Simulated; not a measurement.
**Computed properties of Lu2CdSe4 (Fd-3m)**

All numbers come from a plane-wave code. Calculated for a static, non-magnetic cell.

Lu2CdSe4 (Fd-3m) from a database of computed structures, relaxed with r2SCAN. It is cubic, Fd-3m (No. 227); conventional cell a = 11.555 Å, 27.55 Å³ an atom. Lu has 6 Se at 2.80 Å; Cd has 4 Se at 2.66 Å; Se has 1 Cd at 2.66 Å and 3 Lu at 2.80 Å.

```cif
data_structure
_symmetry_space_group_name_H-M 'P 1'
_symmetry_Int_Tables_number 1
_cell_length_a 8.1709
_cell_length_b 8.1709
_cell_length_c 8.1709
_cell_angle_alpha 60.000
_cell_angle_beta 60.000
_cell_angle_gamma 60.000
_cell_volume 385.73
loop_
_atom_site_label
_atom_site_type_symbol
_atom_site_fract_x
_atom_site_fract_y
_atom_site_fract_z
_atom_site_occupancy
Lu1 Lu 0.62500 0.12500 0.12500 1
Lu2 Lu 0.12500 0.62500 0.12500 1
Lu3 Lu 0.12500 0.12500 0.62500 1
Lu4 Lu 0.12500 0.12500 0.12500 1
Cd1 Cd 0.75000 0.75000 0.75000 1
Cd2 Cd 0.50000 0.50000 0.50000 1
Se1 Se 0.35187 0.88271 0.88271 1
Se2 Se 0.88271 0.35187 0.88271 1
Se3 Se 0.88271 0.88271 0.35187 1
Se4 Se 0.88271 0.88271 0.88271 1
Se5 Se 0.89813 0.36729 0.36729 1
Se6 Se 0.36729 0.89813 0.36729 1
Se7 Se 0.36729 0.36729 0.89813 1
Se8 Se 0.36729 0.36729 0.36729 1
```

Gaps on the r2SCAN cell, each the least over its mesh and the special points:
```json
{"level": "PBE", "k mesh": "4×4×4", "gap (eV)": "0.62", "kind": "direct", "edges": "Γ", "least direct gap (eV)": "0.62"}
{"level": "PBE+SOC", "k mesh": "4×4×4", "gap (eV)": "0.48", "kind": "direct", "edges": "Γ", "least direct gap (eV)": "0.48"}
{"level": "r2SCAN", "k mesh": "4×4×4", "gap (eV)": "1.09", "kind": "direct", "edges": "Γ", "least direct gap (eV)": "1.09"}
{"level": "HSE06", "k mesh": "2×2×2", "gap (eV)": "1.52", "kind": "direct", "edges": "Γ", "least direct gap (eV)": "1.52"}
{"level": "PBE0", "k mesh": "2×2×2", "gap (eV)": "2.20", "kind": "direct", "edges": "Γ", "least direct gap (eV)": "2.20"}
```
PBE, PBE+SOC: smearing of 0.02 eV; the others have fixed occupations.
Wave cutoffs: 420 eV, 500 eV (r2SCAN).

With HSE06 the gap is 1.52 eV and direct, at Γ. Spin-orbit coupling changes the PBE gap by -0.15 eV, to 0.48 eV; at Γ the threefold valence level splits into a fourfold and a twofold level 0.44 eV apart, the fourfold one on top.

r2SCAN covers 52 % of the step from PBE to HSE06. Spin-orbit coupling moves the least or the direct gap by up to 0.15 eV, so it has to be included where a tenth of an eV counts. All these functionals give a gap of the same kind, direct.

r2SCAN (ground state on 4×4×4): The electronic dielectric tensor ε∞ is 6.51 in all directions. Born charges, averaged over directions: Lu +3.62, Cd +2.69, Se -2.48 e. The program notes that the ground state's band table doesn't vouch for all the bands that the response reads.

Only the levels marked +SOC include spin-orbit coupling.

The meshes of the hybrids are coarse, so their gaps aren't converged to the digits shown.

Cost: 8 timed runs behind this (inputs of 14 atoms) took 12 s to 5.2 min of wall time each (median 31 s), on one NVIDIA H100 GPU, with 2 threads of AMD EPYC 7R13 (Zen 3). Among them: r2SCAN single point, 12 s; PBE band structure, 17 s; PBE relaxation, 21 s; r2SCAN relaxation, 41 s; HSE06 single point, 82 s; PBE0 single point, 88 s. The times give a sense of scale, and aren't a controlled comparison. The hosts were shared, and the program was a development build.
